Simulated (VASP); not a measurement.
Runs of VASP 6.6.1 on SiO2 (Quartz). It takes space group P3_121 (No. 152, trigonal). Conventional cell: a = 4.949 Å, b = 4.949 Å, c = 5.444 Å, α = 90.00°, β = 90.00°, γ = 120.00°. Si (site symmetry 2) is surrounded by 4 O at 1.62 Å. O (site symmetry 1) is surrounded by 2 Si at 1.62 Å. 

```csv
task,level,potentials or basis,cell,k mesh,cutoff (eV),monkhorst-Pack mesh,gap on the mesh (eV),pressure (GPa),largest force (eV/Å)
dielectric tensor,PBE,"VASP PAW PBE potentials, release 64 (Si, O)","P3_121, 12.83 Å³/atom",9 × 9 × 7,520,no,5.82,-,-
band structure,LDA,"VASP PAW LDA potentials, release 64 (Si, O)","P3_121, 12.83 Å³/atom",6 × 6 × 5,520,-,5.59,(a),0.22
band structure,r2SCAN,"VASP PAW PBE potentials, release 64 (Si, O)","P3_121, 12.83 Å³/atom",6 × 6 × 5,520,-,6.48,(b),0.19
band structure,TB-mBJ,"VASP PAW PBE potentials, release 64 (Si, O)","P3_121, 12.83 Å³/atom",6 × 6 × 5,520,-,(c),-,-
optical spectrum,PBE,"VASP PAW PBE potentials, release 64 (Si, O)","P3_121, 12.83 Å³/atom",6 × 6 × 5,520,-,5.82,2.6,0.09
band structure,PBE,"VASP PAW PBE potentials, release 64 (Si, O)","P3_121, 12.83 Å³/atom",6 × 6 × 5,520,-,5.82,2.6,0.09
relaxation of cell and atoms,PBEsol,"VASP PAW PBE potentials, release 64 (Si, O)",relaxed,6 × 6 × 5,600,-,5.71,0.0,0.01
```

Alike in all rows: no spin polarisation; smearing gaussian 0.03 eV.

Task: Estimate the missing entries.

Result: (a) -4.2; (b) -2.7; (c) 8.40.

Caveats: an odd mesh through Γ misses points on the zone boundary, where band edges often lie (some runs); the PAW data sets were made with another functional, which shifts forces and pressure a little (some runs); spectra need much finer meshes, so this one isn't converged (some runs); independent-particle spectra lack excitons (some runs).

Run times: 7 timed runs behind this (inputs of 9 atoms) needed 28 s to 11 min of wall time each (median 78 s), on 4 MPI ranks of Intel Xeon 6975P-C (Granite Rapids). For example: PBEsol cell relaxation, 64 s; PBE band structure, 77 s; LDA band structure, 78 s; TB-mBJ band structure, 2.6 min; r2SCAN band structure, 4.2 min. Launch command: `mpirun -np 4 vasp_std > vasp.out`. The times give a sense of scale, and aren't a controlled comparison. The hosts were shared with other jobs, which can slow a run.
